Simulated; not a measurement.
A crystal relaxed with r2SCAN+rVV10 has space group P-43m (No. 215) and a = 3.986 Å.

```tsv
atom	site	x	y	z
Xx	4e	0.1496	0.1496	0.1496
Br	1b	0.5000	0.5000	0.5000
N	1a	0.0000	0.0000	0.0000
```

With r2SCAN the valence top lies at M and the conduction bottom at Γ, 4.86 eV higher; the smallest vertical gap, at Γ, is 4.93 eV. HSE06 gives an indirect gap of 5.50 eV, from M to Γ; the least direct gap is 5.58 eV at Γ. The PBE gap is indirect, 4.26 eV (M to Γ), below the direct gap of 4.34 eV at Γ. Meshes: r2SCAN 6×6×6, HSE06 4×4×4, PBE 6×6×6. r2SCAN's ε∞ is 3.0 in all directions.

Problem. Which element is Xx?
A. Rb
B. Cl
C. H
D. F

Solution. C. Xx is H: H4NBr (started from an entry of an open crystallographic database) with hydrogen sites as listed. Around H lie 1 N at 1.03 Å and 1 Br at 2.42 Å; around Br lie 4 H at 2.42 Å; around N lie 4 H at 1.03 Å.

Calculated for a static, non-magnetic cell.

Spin-orbit coupling is left out.

The meshes of the hybrids are coarse, so their gaps aren't converged to the digits shown.

For a response run the program warns that the ground state's bands aren't all converged, so ε∞ carries an extra error.

Timing: 8 timed runs behind this (inputs of 6 atoms) needed 0.89 to 22 s of wall time each (median 5.1 s), on 2 threads of AMD EPYC 7R13 (Zen 3), plus one NVIDIA H100 GPU for 3 of the runs. The hosts were shared, and the program was a development build.
